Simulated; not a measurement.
Relaxing Si31B

These are results of an electronic-structure code, DFT PBE, scalar-relativistic, plane waves, PAW, not measurements. Settings: 420 eV cutoff, 2×2×2 k-mesh, shifted by half a step, Gaussian smearing of 0.01 eV, no spin polarisation.

What was changed: B on a Si site (Wyckoff letter a), charge +1, atoms relaxed at the host's cell.

In a supercell of 32 atoms the defect feels its periodic images, and the cell reads as a metal on the mesh, so a level in the gap can't be told from a carrier in the bands.

Spin polarisation was left out.

Command:

```bash
dft run input.yaml --threads 4 --pin off --max-ram 8192MiB --backend cpu --events-out ev --progress --plain --runs-dir out
```

Input:

```yaml
crystal:
  lattice:
    - [5.4700937624, -5.4700937624, 5.4700937624]
    - [-5.4700937624, 5.4700937624, 5.4700937624]
    - [-5.4700937624, -5.4700937624, -5.4700937624]
  atoms:
    - { symbol: B, position: [0.2466181922, -0.0033300991, -0.0013203761] }
    - { symbol: Si, position: [0.4965695639, -6.35136e-05, 0.7555024388] }
    - { symbol: Si, position: [0.7505209298, -8.15049e-05, 0.4993058387] }
    - { symbol: Si, position: [0.0058281879, 0.2470458203, -0.0007871395] }
    - { symbol: Si, position: [0.2496751772, 0.2468287122, 0.7555384517] }
    - { symbol: Si, position: [0.0063641146, -7.01103e-05, 0.247258829] }
    - { symbol: Si, position: [0.748866769, 0.4991018061, -0.0015117223] }
    - { symbol: Si, position: [0.4929920552, 0.2432365852, 0.4905492252] }
    - { symbol: Si, position: [0.7406549517, 0.2437850652, 0.2430510089] }
    - { symbol: Si, position: [0.00257456, 0.5089487441, 0.7520842169] }
    - { symbol: Si, position: [0.4967944323, 0.7560500327, -0.0008049098] }
    - { symbol: Si, position: [0.2496825282, 0.5007741821, 0.4993378553] }
    - { symbol: Si, position: [0.7587089683, 0.7527895965, 0.7520754527] }
    - { symbol: Si, position: [0.4935394789, 0.4908732675, 0.2430479848] }
    - { symbol: Si, position: [0.002783686, 0.7530424265, 0.5086286971] }
    - { symbol: Si, position: [0.2496781996, 0.756607606, 0.2472446846] }
    - { symbol: Si, position: [0.2493579316, -0.0037313754, 0.2189640591] }
    - { symbol: Si, position: [0.4695842837, 0.0037900147, 0.0050430485] }
    - { symbol: Si, position: [0.7474769487, -3.23415e-05, 0.7537746084] }
    - { symbol: Si, position: [-0.0042870818, 0.2469605432, 0.2490523102] }
    - { symbol: Si, position: [0.2498617613, 0.2219336243, 0.0009983477] }
    - { symbol: Si, position: [0.0022569777, -4.29061e-05, 0.4993821624] }
    - { symbol: Si, position: [0.7518963579, 0.5021978525, 0.2560144773] }
    - { symbol: Si, position: [0.497111635, 0.2474079435, 0.7468550156] }
    - { symbol: Si, position: [0.7506518747, 0.2539546582, 0.5030483343] }
    - { symbol: Si, position: [0.0026681467, 0.4989629354, 0.0020357161] }
    - { symbol: Si, position: [0.4966723225, 0.7459636847, 0.2490453807] }
    - { symbol: Si, position: [0.2496560741, 0.4976997135, 0.7537593192] }
    - { symbol: Si, position: [0.7487135153, 0.7529791747, 0.0020600737] }
    - { symbol: Si, position: [0.503654823, 0.5009450483, 0.5030394567] }
    - { symbol: Si, position: [0.0299439528, 0.7804948834, 0.7834447355] }
    - { symbol: Si, position: [0.2496644509, 0.7524967037, 0.499400301] }
  host:
    lattice:
      - [0.0, 2.7350468812, 2.7350468812]
      - [2.7350468812, 0.0, 2.7350468812]
      - [2.7350468812, 2.7350468812, 0.0]
    atoms:
      - { symbol: Si, position: [0.75, 0.75, 0.75] }
      - { symbol: Si, position: [0.5, 0.5, 0.5] }
total_charge: 1
basis:
  ecutwfc: 420
  xc_grid: 2
kpoints:
  mp_grid: { grid: [2, 2, 2], shift: [0.5, 0.5, 0.5] }
hamiltonian:
  xc: pbe
scf:
  occupations: { method: gaussian, width: 0.01 }
output:
  forces: true
  stress: false
  eigenvalues: true
  charged_corrections:
    defect_position: [0.25, 0.0, 0.0]
    epsilon: [[12.9823, 0.0, 0.0], [0.0, 12.9823, 0.0], [0.0, 0.0, 12.9823]]
  write_density: true
  write_potential: true
  elf: true
  volumetric_format: npy
relax:
  adjacent_minimum: "off"
  f_tol: 0.025
  max_steps: 45
```

F is the free energy.

Steps:

```csv
step,F − F(1) (eV),largest force component (eV/Å)
1,0.0000,0.391
2,-0.0226,0.234
3,-0.0205,0.247
4,-0.0375,0.059
5,-0.0115,0.293
6,-0.0349,0.100
7,-0.0408,0.009
8,-0.0409,0.004
```

Relaxed structure:

```xyz
32
Lattice="5.4701 -5.4701 5.4701 -5.4701 5.4701 5.4701 -5.4701 -5.4701 -5.4701" Properties=species:S:1:pos:R:3 pbc="T T T"
B     1.3836   -1.3495    1.3810
Si   -1.4054   -6.8461   -1.4072
Si    1.3731   -6.8319    1.3715
Si   -1.3151    1.3277    1.3849
Si   -4.1144   -4.1377   -1.4072
Si   -1.3144   -1.3745   -1.3157
Si    1.3731   -1.3590    6.8388
Si   -1.3143   -4.0461    1.3560
Si    1.3866   -4.0471    4.0583
Si   -6.8798   -1.3452   -1.3167
Si   -1.4098    1.4230    6.8554
Si   -4.0999   -1.3589    1.3716
Si   -4.0834   -4.1423    4.1535
Si   -1.3152   -1.3455    4.0582
Si   -6.8755    1.3324    1.3545
Si   -4.1127    1.4238    4.1543
Si    0.1483   -2.5818    0.1487
Si    2.5605   -2.5904    2.5604
Si   -0.0350   -8.2186   -0.0348
Si   -2.7455    0.0094   -0.0369
Si    0.1404   -0.1709    2.5598
Si   -2.7303   -2.7471   -2.7301
Si   -0.0350   -2.7653    5.4521
Si   -2.7303   -5.4606   -0.0166
Si   -0.0369   -5.4755    2.7398
Si   -2.7301    2.7026    2.7250
Si   -2.7301   -0.0055    5.4332
Si   -5.4875   -2.7654   -0.0349
Si   -0.0369    0.0093    8.1952
Si   -2.7454   -2.7675    2.7399
Si   -8.3796   -0.1700    0.1401
Si   -5.4859    0.0094    2.7400
```

The run converged. Time: 2.4 min on 4 threads of Intel(R) Xeon(R) Processor @ 2.50GHz (Skylake/Cascade Lake), with other jobs on the host, peak memory 1.4 GiB.